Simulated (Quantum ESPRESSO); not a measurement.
Here is a Quantum ESPRESSO 7.5 calculation.

Contents of run.py:

```python
import numpy as np
from ase.calculators.espresso import Espresso, EspressoProfile
import spglib
from ase import Atoms
from ase.io import read

atoms = read('TiPt.cif')
cell, pos, num = spglib.standardize_cell((atoms.cell[:], atoms.get_scaled_positions(), atoms.numbers), to_primitive=True, symprec=1e-4)
atoms = Atoms(numbers=num, cell=cell, scaled_positions=pos, pbc=True)

input_data = {
    'control': {'calculation': 'scf', 'prefix': 'pwscf', 'outdir': './tmp', 'tprnfor': True, 'tstress': True, 'disk_io': 'nowf'},
    'system': {'ecutwfc': 55.0, 'ecutrho': 440.0, 'nbnd': 21, 'occupations': 'smearing', 'smearing': 'fd', 'degauss': 0.00367493},
    'electrons': {'conv_thr': 4e-10, 'electron_maxstep': 120, 'mixing_beta': 0.5},
}
pseudopotentials = {'Ti': 'ti_pbe_v1.4.uspp.F.UPF', 'Pt': 'pt_pbe_v1.4.uspp.F.UPF'}
profile = EspressoProfile(command='pw.x', pseudo_dir='pseudo')
dft = Espresso(profile=profile, input_data=input_data, pseudopotentials=pseudopotentials, kpts=(8, 8, 8), koffset=(0, 0, 0))
atoms.calc = dft

print(f'energy {atoms.get_potential_energy():.8f} eV')
print('forces (eV/A)')
print(np.round(atoms.get_forces(), 6))
print('stress (eV/A^3, Voigt)')
print(np.round(atoms.get_stress(), 8))
print(f'Fermi level {dft.get_fermi_level():.4f} eV')
```

File TiPt.cif:

```cif
data_TiPt
_cell_length_a 3.19200000
_cell_length_b 3.19200000
_cell_length_c 3.19200000
_cell_angle_alpha 90.00000000
_cell_angle_beta 90.00000000
_cell_angle_gamma 90.00000000
_space_group_name_H-M_alt 'Pm-3m'
_space_group_name_Hall '-P 4 2 3'
_space_group_IT_number 221
loop_
_space_group_symop_operation_xyz
'x,y,z'
'-x,-y,-z'
'-y,x,z'
'y,-x,-z'
'-x,-y,z'
'x,y,-z'
'y,-x,z'
'-y,x,-z'
'x,-y,-z'
'-x,y,z'
'-y,-x,-z'
'y,x,z'
'-x,y,-z'
'x,-y,z'
'y,x,-z'
'-y,-x,z'
'z,x,y'
'-z,-x,-y'
'z,-y,x'
'-z,y,-x'
'z,-x,-y'
'-z,x,y'
'z,y,-x'
'-z,-y,x'
'-z,x,-y'
'z,-x,y'
'-z,-y,-x'
'z,y,x'
'-z,-x,y'
'z,x,-y'
'-z,y,x'
'z,-y,-x'
'y,z,x'
'-y,-z,-x'
'x,z,-y'
'-x,-z,y'
'-y,z,-x'
'y,-z,x'
'-x,z,y'
'x,-z,-y'
'-y,-z,x'
'y,z,-x'
'-x,-z,-y'
'x,z,y'
'y,-z,-x'
'-y,z,x'
'x,-z,y'
'-x,z,-y'
loop_
_atom_site_label
_atom_site_type_symbol
_atom_site_symmetry_multiplicity
_atom_site_Wyckoff_symbol
_atom_site_fract_x
_atom_site_fract_y
_atom_site_fract_z
_atom_site_occupancy
Pt1 Pt 1 a 0.0000000000 0.0000000000 0.0000000000 1
Ti1 Ti 1 b 0.5000000000 0.5000000000 0.5000000000 1
```

Potentials or basis: SSSP 1.3 efficiency PBE.

Run with:

```bash
$ OMP_NUM_THREADS=1 python run.py
```

What does it give for the pressure?

-2.3 GPa.

Estimate the band gap on the k mesh.

none (metal or under the smearing width).

The run has no spin-orbit coupling, so splittings on Pt are missing.

The PBE single point behind this (2 atoms in its input) took 33 s (wall time) on one thread of Arm Neoverse V1. The host was shared with other jobs, which can slow a run.
